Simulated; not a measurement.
# CsH: a single-point run

The task is a single-point run on CsH. The structure is shown as the input types it.

Program: an electronic-structure code. Level of theory: DFT, PBE, all-electron LAPW, scalar-relativistic. These are calculated values, not measurements.

**1. The system as given**

It takes space group I4/mmm (No. 139, tetragonal). Conventional cell: a = 2.374 Å, b = 2.374 Å, c = 3.408 Å, α = 90.00°, β = 90.00°, γ = 90.00°. Cs (site symmetry 4/mmm) has 6 H at 1.68 to 1.70 Å in its first shell of neighbours. Around H (site symmetry 4/mmm) lie 6 Cs at 1.68 to 1.70 Å.

Coordinates:

```xyz
2
Lattice="0.0000 1.6786 1.7039 1.6786 0.0000 1.7039 1.6786 1.6786 0.0000" Properties=species:S:1:pos:R:3 pbc="T T T"
Cs    0.0000    0.0000    0.0000
H     1.6786    1.6786    1.7039
```

**2. The calculation**

Input file input.yaml:

```yaml
crystal:
  lattice:
    - [0.0, 1.67864394, 1.70388644]
    - [1.67864394, 0.0, 1.70388644]
    - [1.67864394, 1.67864394, 0.0]
  atoms:
    - { symbol: Cs, position: [0.0, 0.0, 0.0] }
    - { symbol: H, position: [0.5, 0.5, 0.5] }
kpoints:
  mp_grid: { grid: [8, 8, 8] }
scf:
  occupations: { method: fermi_dirac, width: 0.03 }
  max_iter: 50
hamiltonian:
  xc: pbe
  pseudopotentials: { kind: all_electron, lapw: { basis_error: 0.0005 } }
output:
  forces: true
  stress: true
  eigenvalues: true
```

Launch:

```console
dft run input.yaml --threads 1 --pin off --max-ram 2048MiB --backend cpu --events-out ev --progress --plain --runs-dir out
```

**Question.** How will this run end, and is anything wrong with its input?

The program finished normally. It gives a pressure of 946 GPa, which is large; a structure far from rest gives such values too, whatever the setting.

A unit slip has squeezed all distances to about half. The shortest distance in the input is 1.68 Å, between atoms 1 (Cs) and 2 (H).

The cure: give the lengths in the unit that the input reads.

Of two timed runs behind this (inputs of 2 atoms), the shorter needed 6.4 s of wall time and the longer 8.9 s, on one thread of Arm Neoverse V1. The hosts were shared, and the program was a development build.
